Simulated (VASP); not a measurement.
Runs of VASP 6.6.1 on Ti3AlC. The structure is cubic, space group Pm-3m (No. 221). Conventional cell: a = 4.170 Å, b = 4.170 Å, c = 4.170 Å, α = 90.00°, β = 90.00°, γ = 90.00°. Ti (site symmetry 4/mmm) has 2 C at 2.08 Å as nearest neighbours. Al (site symmetry m-3m) is surrounded by 12 Ti at 2.95 Å. C (site symmetry m-3m) is surrounded by 6 Ti at 2.08 Å. The cell comes from a database or a generator and needn't be the stable form of this composition.

```csv
level,potentials or basis,other keys,gap on the mesh (eV),pressure (GPa),relaxed volume (Å³/atom)
LDA,"VASP PAW LDA potentials, release 64 (Ti_sv, Al, C)",AMIX = 0.2; EDIFFG = -0.001; ISYM = -1,none,0.0,13.87
optB88-vdW,"VASP PAW PBE potentials, release 64 (Ti_sv, Al, C)",-,none,0.0,14.55
AM05,"VASP PAW PBE potentials, release 64 (Ti_sv, Al, C)",-,none,0.0,14.18
rev-vdW-DF2,"VASP PAW PBE potentials, release 64 (Ti_sv, Al, C)",-,none,0.0,14.42
PW91,"VASP PAW PBE potentials, release 64 (Ti_sv, Al, C)",-,none,0.0,14.61
RPBE,"VASP PAW PBE potentials, release 64 (Ti_sv, Al, C)",-,none,0.0,(a)
revPBE,"VASP PAW PBE potentials, release 64 (Ti_sv, Al, C)",-,none,0.0,14.82
BLYP,"VASP PAW PBE potentials, release 64 (Ti_sv, Al, C)",-,none,0.0,15.05
LDA,"VASP PAW LDA potentials, release 64 (Ti_sv, Al, C)",-,none,0.0,13.87
PBEsol,"VASP PAW PBE potentials, release 64 (Ti_sv, Al, C)",-,none,0.0,(b)
vdW-DF-cx,"VASP PAW PBE potentials, release 64 (Ti_sv, Al, C)",-,none,0.0,14.32
```

Alike in all rows: task relaxation of cell and atoms; no spin polarisation; cell relaxed; k mesh 5 × 5 × 5; cutoff (eV) 600; smearing fermi-dirac 0.05 eV.

Question: Estimate the missing entries.

Answer: (a) 14.90; (b) 14.20.

Caveats: the PAW data sets were made with another functional, which shifts forces and pressure a little (some runs).

A gap of «none» marks a metal or a gap under the smearing width.

Runs at the PBE level aren't shown here.

Cost: 11 timed runs behind this (inputs of 5 atoms) took 57 s to 24 min of wall time each (median 1.8 min), on one MPI rank of Intel Xeon Platinum 8488C (Sapphire Rapids). Among them: RPBE cell relaxation, 68 s; PBEsol cell relaxation, 82 s; AM05 cell relaxation, 1.8 min; BLYP cell relaxation, 2.6 min; optB88-vdW cell relaxation, 2.9 min; LDA cell relaxation (2 runs), 57 s to 24 min each. Launch command: `mpirun -np 1 vasp_std > vasp.out`. Each time covers all that its run computed. The hosts were shared with other jobs.
